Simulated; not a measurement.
A (001) slab of GaSb (P6_3mc (No. 186)), 8 planes, outer planes Ga (top) and Sb (bottom), with 8 atoms (Ga4Sb4) in a surface cell of A = 16.051 Å², as cut from the bulk:

```yaml
crystal:
  lattice:
    - [4.30511, 0.00000, 0.00000]
    - [-2.15255, 3.72833, 0.00000]
    - [0.00000, 0.00000, 26.54678]
  atoms:
    - { symbol: Sb, position: [0.33333, 0.66667, 0.28252] }
    - { symbol: Ga, position: [0.66667, 0.33333, 0.31625] }
    - { symbol: Sb, position: [0.66667, 0.33333, 0.41626] }
    - { symbol: Ga, position: [0.33333, 0.66667, 0.44999] }
    - { symbol: Sb, position: [0.33333, 0.66667, 0.55001] }
    - { symbol: Ga, position: [0.66667, 0.33333, 0.58374] }
    - { symbol: Sb, position: [0.66667, 0.33333, 0.68375] }
    - { symbol: Ga, position: [0.33333, 0.66667, 0.71748] }
```

Computed with DFT PBEsol, scalar-relativistic, plane waves, PAW. Settings: cutoff 420 eV, Γ-centred mesh 9×9×1 on the computed 8-atom cell, Gaussian smearing of 0.10 eV; no spin polarisation. A dipole correction removes the field between periodic images along c.

Against the same 8 atoms in the bulk, the slab as cut lies 1.890 eV higher and the relaxed slab 1.860 eV higher.

Q: Work out the surface energy before and after relaxation.

A: The slab has two faces, so γ = (E_slab − N·E_bulk)/(2A), the mean of both. As cut: 1.890/(2 × 16.051) = 0.0589 eV/Å², and 1 eV/Å² = 16.02 J/m², so γ = 0.94 J/m². Relaxed: 1.860/(2 × 16.051) = 0.0579 eV/Å² = 0.93 J/m². Relaxation recovers 1.6 % of the cost of cutting.

Q: What is the ideal work of this cut, per area?

A: Griffith's ideal work is 2γ: 1.89 J/m² if the new faces stay rigid, 1.86 J/m² if they relax. Other cuts parallel to this plane can cost less. One thickness was run, 8 planes, so γ can still shift with it.

The reference crystal is the wurtzite form of GaSb, which isn't its usual structure.

Wall times, where recorded: PBEsol single point (2 runs, 4 to 8 atoms), 13 to 37 s each on one thread of Intel Xeon Platinum 8488C (Sapphire Rapids); PBEsol cell relaxation (4 atoms), 38 s on 4 threads of Arm Neoverse V1; PBEsol relaxation (8 atoms), 2.3 min on one thread of Intel Xeon Platinum 8488C (Sapphire Rapids). The times give a sense of scale, and aren't a controlled comparison. The hosts were shared, so the times are rough. The program was a development build.
